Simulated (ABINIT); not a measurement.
# CsFeF3 (Pm-3m) in ABINIT: reference runs, part 2 of 2

ABINIT 10.8.3 (patched build). Earlier steps stand in the parts before.

## 3. Single point, PBE, collinear spin, ferromagnetic start

Input file run.py:

```python
import json, os
import numpy as np
from ase.units import GPa
from ase.calculators.abinit import Abinit, AbinitProfile
from ase.io import read

atoms = read('CsFeF3.cif')
atoms.set_initial_magnetic_moments([0.0, 3.0, 0.0, 0.0, 0.0])

profile = AbinitProfile(command='abinit', pp_paths=[os.path.abspath('pseudos')])
params = dict(
    pps='pawxml', xc='PBE',
    ecut=707.496,
    pawecutdg=1306.1465,
    pawxcdev=0,
    kptopt=1,
    ngkpt=[6, 6, 6],
    nshiftk=1,
    shiftk=[0.0, 0.0, 0.0],
    ixc=11,
    nband=29,
    occopt=3,
    tsmear=0.05,
    nstep=100,
    tolvrs=1e-09,
    prtwf=0,
    prtden=0,
)

atoms.calc = Abinit(profile=profile, directory='run', **params)
energy = atoms.get_potential_energy()
forces = atoms.get_forces()
stress = atoms.get_stress()
print(f'energy {energy:.6f} eV')
print('forces (eV/A)')
print(np.round(forces, 5))
print('stress (GPa, Voigt, tension positive)', np.round(stress / GPa, 4))
json.dump(dict(energy=energy, forces=forces.tolist(), stress=stress.tolist(), cell=atoms.cell.tolist(), frac=atoms.get_scaled_positions(wrap=False).tolist()), open('results.json', 'w'))
```

Input file CsFeF3.cif:

```cif
data_CsFeF3
_cell_length_a 4.31177000
_cell_length_b 4.31177000
_cell_length_c 4.31177000
_cell_angle_alpha 90.00000000
_cell_angle_beta 90.00000000
_cell_angle_gamma 90.00000000
_space_group_name_H-M_alt 'P1'
_space_group_name_Hall 'P 1'
_space_group_IT_number 1
loop_
_space_group_symop_operation_xyz
'x,y,z'
loop_
_atom_site_label
_atom_site_type_symbol
_atom_site_symmetry_multiplicity
_atom_site_Wyckoff_symbol
_atom_site_fract_x
_atom_site_fract_y
_atom_site_fract_z
_atom_site_occupancy
Cs1 Cs 1 a 0.0000000000 0.0000000000 0.0000000000 1
Fe1 Fe 1 a 0.5000000000 0.5000000000 0.5000000000 1
F1 F 1 a 0.5000000000 0.0000000000 0.5000000000 1
F2 F 1 a 0.5000000000 0.5000000000 0.0000000000 1
F3 F 1 a 0.0000000000 0.5000000000 0.5000000000 1
```

Potentials or basis: JTH PAW PBE v2.0.

Run with:

```sh
> python run.py
```

Output:

```text
energy -5938.220513 eV
forces (eV/A)
[[-0. -0. -0.]
 [-0. -0. -0.]
 [-0. -0. -0.]
 [-0. -0. -0.]
 [-0. -0. -0.]]
stress (GPa, Voigt, tension positive) [0.605 0.605 0.605 0.    0.    0.   ]
```

abinit.in:

```text
spinat
0.00000000000000 0.00000000000000 0.00000000000000
0.00000000000000 0.00000000000000 3.00000000000000
0.00000000000000 0.00000000000000 0.00000000000000
0.00000000000000 0.00000000000000 0.00000000000000
0.00000000000000 0.00000000000000 0.00000000000000
ecut 707.496 eV
ixc 11
kptopt 1
natom 5
nband 29
ngkpt
6 6 6
nshiftk 1
nsppol 2
nstep 100
occopt 3
pawecutdg 1306.1465 eV
pawxcdev 0
prtden 0
prtwf 0
shiftk
0.0 0.0 0.0
tolvrs 1e-09
tsmear 0.05 eV
#Definition of the unit cell
acell
1.00000000000000 1.00000000000000 1.00000000000000 Angstrom
rprim
4.31177000000000 0.00000000000000 0.00000000000000
0.00000000000000 4.31177000000000 0.00000000000000
0.00000000000000 0.00000000000000 4.31177000000000
chkprim 0 # Allow non-primitive cells
#Definition of the atom types
ntypat 3
znucl 9 26 55
#Enumerate different atomic species
typat
 3 2 1 1 1
pseudos "./pseudos/F.GGA_PBE-JTH.xml,
./pseudos/Fe.GGA_PBE-JTH.xml,
./pseudos/Cs.GGA_PBE-JTH.xml"
#Definition of the atoms
xcart
0.00000000000000 0.00000000000000 0.00000000000000
4.07403220879995 4.07403220879995 4.07403220879995
4.07403220879995 0.00000000000000 4.07403220879995
4.07403220879995 4.07403220879995 0.00000000000000
0.00000000000000 4.07403220879995 4.07403220879995
chkexit 1 # abinit.exit file in the running directory terminates after the current SCF
```

abinit.abo:

```text
.Version 10.8.3 of ABINIT
 Symmetries : space group Pm -3 m (#221); Bravais cP (primitive cubic)
================================================================================
 Values of the parameters that define the memory need of the present run
     intxc =       0    ionmov =       0      iscf =      17    lmnmax =      18
     lnmax =       6     mgfft =      40  mpssoang =       3    mqgrid =    3001
     natom =       5  nloc_mem =       2    nspden =       2   nspinor =       1
    nsppol =       2      nsym =      48    n1xccc =       1    ntypat =       3
    occopt =       3   xclevel =       2
       mpw =        3451          nfft =       64000          nkpt =          20
 PAW method is used; the additional fine FFT grid is defined by:
   mgfftf=        54    nfftf =    157464
================================================================================
================================================================================

--------------------------------------------------------------------------------
------------- Echo of variables that govern the present computation ------------
--------------------------------------------------------------------------------
 -outvars: echo values of preprocessed input variables --------
            acell      1.8897261259E+00  1.8897261259E+00  1.8897261259E+00 Bohr
              amu      1.89984032E+01  5.58470000E+01  1.32905430E+02
          chkexit           1
          chkprim           0
             ecut      2.59999984E+01 Hartree
              ixc          11
         kptrlatt        6    0    0      0    6    0      0    0    6
          kptrlen      4.88883865E+01
            natom           5
            nband          29
            ngfft          40      40      40
          ngfftdg          54      54      54
             nkpt          20
           nspden           2
           nsppol           2
            nstep         100
             nsym          48
           ntypat           3
           occopt           3
        pawecutdg      4.79999985E+01 Hartree
         pawxcdev           0
           prtden           0
            prtwf           0
            rprim      4.3117700000E+00  0.0000000000E+00  0.0000000000E+00
                       0.0000000000E+00  4.3117700000E+00  0.0000000000E+00
                       0.0000000000E+00  0.0000000000E+00  4.3117700000E+00
          spgroup         221
           spinat      0.0000000000E+00  0.0000000000E+00  0.0000000000E+00
                       0.0000000000E+00  0.0000000000E+00  3.0000000000E+00
                       0.0000000000E+00  0.0000000000E+00  0.0000000000E+00
                       0.0000000000E+00  0.0000000000E+00  0.0000000000E+00
                       0.0000000000E+00  0.0000000000E+00  0.0000000000E+00
           tolvrs      1.00000000E-09
           tsmear      1.83746611E-03 Hartree
            typat      3  2  1  1  1
[... 227 lines left out ...]
   1.00000    0.00000    0.00000    0.00000    0.00000
 prteigrs : prtvol=0 or 1, do not print more k-points.

 Eigenvalues (hartree) for nkpt=  20  k points, SPIN DOWN:
 kpt#   1, nband= 29, wtk=  0.00463, kpt=  0.0000  0.0000  0.0000 (reduced coord)
  -3.03036   -1.78644   -1.78644   -1.78644   -0.76229   -0.74458   -0.74458   -0.64543
  -0.18141   -0.18141   -0.18141   -0.09273   -0.09273   -0.09273   -0.05526   -0.05526
  -0.05526   -0.03469   -0.03469   -0.03469    0.11307    0.11307    0.11307    0.14982
   0.14982    0.20419    0.28964    0.28964    0.40611
      occupation numbers for kpt#   1
   1.00000    1.00000    1.00000    1.00000    1.00000    1.00000    1.00000    1.00000
   1.00000    1.00000    1.00000    1.00000    1.00000    1.00000    1.00000    1.00000
   1.00000    1.00000    1.00000    1.00000    0.99702    0.99702    0.99702    0.00000
   0.00000    0.00000    0.00000    0.00000    0.00000
 prteigrs : prtvol=0 or 1, do not print more k-points.

--- !EnergyTerms
iteration_state     : {dtset: 1, }
comment             : Components of total free energy in Hartree
kinetic             :  4.61436341054176E+01
hartree             :  7.17641382368038E+01
xc                  : -2.57860044331217E+01
Ewald energy        : -1.26418399014307E+02
psp_core            :  8.58612083293093E+00
local_psp           : -1.91309779492220E+02
PAW spherical_terms : -1.20370339798971E+00
internal            : -2.18223993162486E+02
'-kT*entropy'       : -1.58563467429201E-03
total_energy        : -2.18225578797160E+02
total_energy_eV     : -5.93822051340228E+03
...

--- !EnergyTermsDC
iteration_state     : {dtset: 1, }
comment             : '"Double-counting" decomposition of free energy'
band_energy         : -2.54567145317075E+01
Ewald energy        : -1.26418399014307E+02
psp_core            :  8.58612083293093E+00
xc_dc               : -7.49611455365684E+01
PAW spherical_terms :  2.61434378542020E-02
internal            : -2.18223994811798E+02
'-kT*entropy'       : -1.58563467429201E-03
total_energy_dc     : -2.18225580446472E+02
total_energy_dc_eV  : -5.93822055828235E+03
...

--- !EnergyTermsWithPAWCore
iteration_state     : {dtset: 1, }
comment             : 'Components of total free energy, including PAW core contributions'
Total energy        : -9.35958303913932E+03
Total energy DC     : -9.35958304078863E+03
Total energy (eV)   : -2.54687229179353E+05
Total energy DC (eV): -2.54687229224233E+05
...

 Cartesian components of stress tensor (hartree/bohr^3)
  sigma(1 1)=  2.05635390E-05  sigma(3 2)=  0.00000000E+00
  sigma(2 2)=  2.05635390E-05  sigma(3 1)=  0.00000000E+00
  sigma(3 3)=  2.05635390E-05  sigma(2 1)=  0.00000000E+00

-Cartesian components of stress tensor (GPa)         [Pressure= -6.0500E-01 GPa]
- sigma(1 1)=  6.05000204E-01  sigma(3 2)=  0.00000000E+00
- sigma(2 2)=  6.05000204E-01  sigma(3 1)=  0.00000000E+00
- sigma(3 3)=  6.05000204E-01  sigma(2 1)=  0.00000000E+00

== END DATASET(S) ==============================================================
================================================================================

 -outvars: echo values of variables after computation  --------
            acell      1.8897261259E+00  1.8897261259E+00  1.8897261259E+00 Bohr
           etotal     -2.1822558045E+02
            fcart     -0.0000000000E+00 -0.0000000000E+00 -0.0000000000E+00
                      -0.0000000000E+00 -0.0000000000E+00 -0.0000000000E+00
                      -0.0000000000E+00 -0.0000000000E+00 -0.0000000000E+00
                      -0.0000000000E+00 -0.0000000000E+00 -0.0000000000E+00
                      -0.0000000000E+00 -0.0000000000E+00 -0.0000000000E+00
            rprim      4.3117700000E+00  0.0000000000E+00  0.0000000000E+00
                       0.0000000000E+00  4.3117700000E+00  0.0000000000E+00
                       0.0000000000E+00  0.0000000000E+00  4.3117700000E+00
           strten      2.0563538978E-05  2.0563538978E-05  2.0563538978E-05
                       0.0000000000E+00  0.0000000000E+00  0.0000000000E+00
           xangst     -8.0831572462E-11 -8.0831572462E-11 -8.0831572462E-11
                       2.1558849999E+00  2.1558849999E+00  2.1558849999E+00
                       2.1558849999E+00 -8.0831572462E-11  2.1558849999E+00
                       2.1558849999E+00  2.1558849999E+00 -8.0831572462E-11
                      -8.0831572462E-11  2.1558849999E+00  2.1558849999E+00
             xred     -1.8746726393E-11 -1.8746726393E-11 -1.8746726393E-11
                       4.9999999998E-01  4.9999999998E-01  4.9999999998E-01
                       4.9999999998E-01 -1.8746726393E-11  4.9999999998E-01
                       4.9999999998E-01  4.9999999998E-01 -1.8746726393E-11
                      -1.8746726393E-11  4.9999999998E-01  4.9999999998E-01
 Calculation completed.
```

Wall time 3.8 min (1 thread of Arm Neoverse V2, shared host); peak memory 0.26 GiB.

Results:

```yaml
Free_energy: -5938.2206 eV
Pressure: -0.6 GPa
Band_gap_on_the_k_mesh: none (metal or under the smearing width)
Net_moment: 4.00 μB per cell
Site_moments: Cs -0.00; Fe +3.63; F +0.07 μB
Valence_electrons_inside_the_program's_atomic_spheres: Cs 5.40; Fe 14.00; F 5.67
```

Caveat: a cell with one magnetic atom can't hold antiferromagnetic order, which such compounds often take; semilocal functionals often make such compounds metallic where correlation or magnetic order opens a gap, which also shifts bond lengths. The run has no spin-orbit coupling, so splittings on Cs are missing.
